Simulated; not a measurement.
Stress against strain in MgI$_{2}$

```xyz
3
Lattice="4.1537 0.0000 0.0000 -2.0769 3.5972 0.0000 0.0000 0.0000 6.8620" Properties=species:S:1:pos:R:3 pbc="T T T"
Mg    0.0000    0.0000    0.0000
I     0.0000    2.3981    5.1989
I     2.0769    1.1991    1.6631
```

Atoms are numbered in the order listed.

The cell is a measured one (Crystallography Open Database entry 2013551); the temperature and pressure of the measurement aren't taken into account, and nothing was relaxed.

Spin–orbit coupling is left out, though it moves levels of the heavy atoms by tenths of an eV or more.

The calculation used an electronic-structure code, DFT, PBEsol, all-electron LAPW, scalar-relativistic.

Sampling and basis: a Γ-centred 7×7×4 k mesh, Fermi–Dirac smearing of 0.03 eV, basis error target 1 meV/atom, no spin polarisation.

The strain is applied along the Cartesian axes of the cell as listed (the other components stay zero). Fractional coordinates are held (clamped ions).

σ is the change of stress from the unstrained cell, whose pressure is -0.19 GPa (positive in compression); in σ tension is positive, so slopes are stress–strain coefficients at that pressure.

Only quantities that a quadratic follows smoothly over the whole series are listed; rougher ones are left out.

```
εxx = εyy  σzz (GPa)  σxx (GPa)
  -0.0200      -0.89      -1.57
   0.0000       0.00       0.00
   0.0100       0.38       0.67
   0.0200       0.73       1.28
```

(1) Fit the series and read off the stiffness at zero strain.

(2) One run, at εxx = εyy = -0.0100, is withheld. Predict its row.

Answers

(1) Least-squares fits y = p0 + p1 x + p2 x² to the rows give σzz (GPa): p1 = 40.5, p2 = -200; σxx (GPa): p1 = 71.2, p2 = -360. So C13 + C23 = 40 GPa and C11 + C12 = 71 GPa, for these axes.

(2) The fits give -0.43, -0.75; the run gave -0.42, -0.74.

Time and hardware: 5 timed runs behind this (inputs of 3 atoms) took 11 to 18 s of wall time each (median 18 s), on one thread of AMD EPYC 9R45 (Zen 5) or Arm Neoverse V1. Launch command: `dft run input.yaml --threads 1 --pin off --max-ram 4096MiB --backend cpu --events-out ev --progress --plain --runs-dir out`. The hosts were shared with other jobs. The program was a development build.
